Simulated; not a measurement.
# In2O3, before and after

Recipe of this trial structure of In2O3: random cell by space group and Wyckoff sites (Pmm2, No. 25). Lengths were set from tabulated atomic sizes, so they are only a guess.

start.cif

```cif
data_structure
_symmetry_space_group_name_H-M 'P 1'
_symmetry_Int_Tables_number 1
_cell_length_a 3.9102
_cell_length_b 4.0752
_cell_length_c 4.9894
_cell_angle_alpha 90.000
_cell_angle_beta 90.000
_cell_angle_gamma 90.000
_cell_volume 79.51
loop_
_atom_site_label
_atom_site_type_symbol
_atom_site_fract_x
_atom_site_fract_y
_atom_site_fract_z
_atom_site_occupancy
In1 In 0.50000 0.50000 0.74673 1
In2 In 0.50000 0.00000 0.55130 1
O1 O 0.50000 0.13822 0.11394 1
O2 O 0.50000 0.86178 0.11394 1
O3 O 0.00000 0.00000 0.27057 1
```

The calculation used DFT PBE, scalar-relativistic, plane waves, PAW. Cutoff 420 eV, Gaussian smearing, Γ-centred meshes. Cell and atoms relax first on a coarse mesh and then on a finer one. In between, the cell is made exact in the group found at 0.06 Å. In metals the finer mesh still leaves noise of several meV/atom or more. The steps can't lower the symmetry of their start. No spin polarisation in the relaxation; trial moments died out in a coarse test.

end.cif

```cif
data_structure
_symmetry_space_group_name_H-M 'P 1'
_symmetry_Int_Tables_number 1
_cell_length_a 3.6614
_cell_length_b 4.2974
_cell_length_c 6.2367
_cell_angle_alpha 90.000
_cell_angle_beta 90.000
_cell_angle_gamma 90.000
_cell_volume 98.13
loop_
_atom_site_label
_atom_site_type_symbol
_atom_site_fract_x
_atom_site_fract_y
_atom_site_fract_z
_atom_site_occupancy
In1 In 0.50000 0.50000 0.77726 1
In2 In 0.50000 0.00000 0.38087 1
O1 O 0.50000 0.17753 0.05641 1
O2 O 0.50000 0.82247 0.05641 1
O3 O 0.00000 0.00000 0.52552 1
```

The symmetry stays Pmm2 (No. 25). The volume per atom grows by 23.4 %, from 15.9 to 19.6 Å³. The shortest distance goes from 1.13 Å (O–O) to 1.53 Å (O–O). The energy falls by about 1.7 eV/atom (the start's value is from the coarse mesh). The end is written in a standard setting, so origin, axes and order of atoms can differ from the start's.

For In2O3, the volume per atom is 19.63 Å³. The density is 4.70 g/cm³ and the formation energy is −0.49 eV/atom. The gap on the 10×10×6 mesh of the 5-atom cell is 0 eV (the bands overlap slightly).

Formation energies are uncorrected and refer to the elements' standard structures at the same level (O₂ as a molecule).

The last run used Gaussian smearing of 0.10 eV. The zero gap may come from the functional, which often closes small gaps, or the cell may be a true semimetal. Symmetry constrained the relaxation, so the result can be a saddle point. In all, the 4 runs took 3 min on 1 thread of Intel(R) Xeon(R) 6975P-C (Granite Rapids) (shared host). Another cell of In2O3 relaxed alike, in R-3c (a cell as deposited in COD), lies 1.03 eV/atom lower, so this cell isn't the stable form at this level.
